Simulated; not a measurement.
# LuAu2 under changes of volume

One of the cells (19.701 Å³/atom); the others are scaled copies at fixed shape and fractional positions:

```
CELL_PARAMETERS angstrom
-1.82247 1.82247 4.44871
1.82247 -1.82247 4.44871
1.82247 1.82247 -4.44871
ATOMIC_POSITIONS crystal
Au 0.33606 0.33606 0.00000
Au 0.66394 0.66394 0.00000
Lu 0.00000 0.00000 0.00000
```

The cell comes from a database or a generator and needn't be the stable form of this composition.

* Program: an electronic-structure code
* Functional: PBE
* Potentials or basis: built-in PAW
* Cutoff: 420 eV (not typed: the program's choice for these potentials)
* k mesh: 10 × 10 × 10
* Occupations: fermi-dirac, width 0.05 eV
* Spin: no spin polarisation

```csv
volume (Å³/atom),energy over the lowest point (meV/atom),pressure (GPa),largest force (eV/Å)
18.519,?,?,?
18.913,37.73,9.4,0.157
19.307,18.47,6.4,0.121
19.701,6.28,3.7,0.087
20.095,0.35,1.2,0.056
20.489,0.00,-0.9,0.026
20.883,4.59,-2.8,0.002
```

Q: What does the run at 18.519 Å³/atom give?

A: Energy over the lowest point 64.92 meV/atom; pressure 12.8 GPa; largest force 0.195 eV/Å.

Worked out: A Birch-Murnaghan fit of order 3 (a polynomial in V^(-2/3)) to the other rows has its minimum at 20.32 Å³/atom with B0 = V·E''(V) = 109 GPa and B' = 5.1 at fixed shape and positions, which overstates the stiffness. It gives 64.95 meV/atom at 18.519 Å³/atom, against the run's 64.92, and -dE/dV = 12.8 GPa, against 12.8.

Energies are extrapolated to zero smearing.

Timing: 7 timed runs behind this (PBE single point; inputs of 3 atoms) took 5.7 to 9 s of wall time each (median 6.2 s), on 2 threads of Arm Neoverse V2. Launch command: `dft run input.yaml --threads 2 --pin off --max-ram 5120MiB --backend cpu --events-out ev --progress --plain --runs-dir out`. The hosts were shared, and the program was a development build.
